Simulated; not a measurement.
EuFe2As2:

```
CELL_PARAMETERS angstrom
-1.95310 1.95310 6.06235
1.95310 -1.95310 6.06235
1.95310 1.95310 -6.06235
ATOMIC_POSITIONS crystal
Eu 0.00000 0.00000 0.00000
As 0.63750 0.63750 0.00000
As 0.36250 0.36250 0.00000
Fe 0.75000 0.25000 0.50000
Fe 0.25000 0.75000 0.50000
```

| Quantity | Value |
| --- | --- |
| Program | unnamed code |
| Task | relaxation of cell and atoms |
| Functional | PBEsol |
| Potentials or basis | built-in PAW |
| Cutoff | 420 eV (not typed: the program's choice for these potentials) |
| k mesh | 10 × 10 × 10 |
| Occupations | fermi-dirac, width 0.05 eV |
| Spin | collinear spin, ferromagnetic start |
| Starting moments | [7.0, 0.0, 0.0, 3.0, 3.0] μB |

At the start: volume 18.50 Å³/atom.

How do energy, volume and symmetry change on relaxing?

It ends after 8 steps and the volume is 16.01 Å³/atom (-13.5 %); space group I4/mmm (No. 139, to 0.05 Å); moment 6.83 μB per cell.

The path:
```tsv
step	energy change (eV)	largest force (eV/Å)	volume (Å³)
1	0.0000	0.9668	92.50
2	-0.3379	0.8930	82.52
3	-0.4263	0.1751	82.02
4	-0.5001	0.5122	81.10
5	-0.5412	0.4468	80.61
6	-0.5568	0.0131	80.15
7	-0.5569	0.0015	80.05
8	-0.5534	0.0015	80.05
```

Final structure:
```xyz
5
Lattice="-1.9652 1.9652 5.1819 1.9652 -1.9652 5.1819 1.9652 1.9652 -5.1819" Properties=species:S:1:pos:R:3 pbc="T T T"
Eu    0.0000    0.0000    0.0000
As    0.0000    0.0000    6.6112
As    0.0000    0.0000    3.7526
Fe    0.0000    1.9652    2.5910
Fe    1.9652    0.0000    2.5910
```

Caveat: the plane-wave basis is chosen anew once the cell has moved, so the energies of steps on either side of that aren't comparable; the volume moved by -13 % from the deposited cell, more than functionals usually miss; without U or exact exchange the f levels are misplaced, which can close gaps and shift moments and volumes; only a ferromagnetic start was run, and an antiferromagnetic order may lie lower in energy; the PAW data sets come from PBE, with cores solved anew for the run's functional, which leaves a small shift of forces and pressure.

Run time: the PBEsol cell relaxation behind this (5 atoms in its input) took 6.8 min of wall time on 2 threads of Intel Xeon Platinum 8259CL (Skylake/Cascade Lake), with a peak memory of 1.4 GiB. Command: `dft run input.yaml --threads 2 --pin off --max-ram 5632MiB --backend cpu --events-out ev --progress --plain --runs-dir out`. The host was shared, and the program was a development build.
